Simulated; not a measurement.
All numbers below come from DFT PBEsol, scalar-relativistic, plane waves, PAW. Settings: cutoff 420 eV, Γ-centred meshes no coarser than 0.19 Å⁻¹ for metals and 0.3 Å⁻¹ for insulators (2π included), Gaussian smearing.

All energies are static (0 K, no zero-point motion). Larger cells and other orderings weren't all tried, so the list isn't exhaustive. For metals, differences of a few meV/atom aren't resolved. No run is spin-polarised.

16 distinct structures were compared, and only named types are asked about.

(1) Which is lower for Ru, the samarium (9R) or the fcc structure, and by how much?

(2) Which is lower for Ru, the omega or the dhcp structure, and by how much?

(3) Which is lower for Ru, the dhcp or the simple hexagonal structure, and by how much?

Results:

(1) The samarium (9R) structure, by 75 meV/atom. It takes 13.4 Å³/atom against 13.4.

(2) The dhcp structure, by 193 meV/atom. It takes 13.4 Å³/atom against 13.6.

(3) The dhcp structure, by 828 meV/atom. It takes 13.4 Å³/atom against 14.5.

Timing: 27 of the runs behind this (PBEsol cell relaxation) took 4 s to 4 min of wall time each (median 38 s), on 1 to 4 threads of various Arm Neoverse and Intel Xeon processors (where recorded). Some hosts were shared, so the times are rough. The program was a development build.
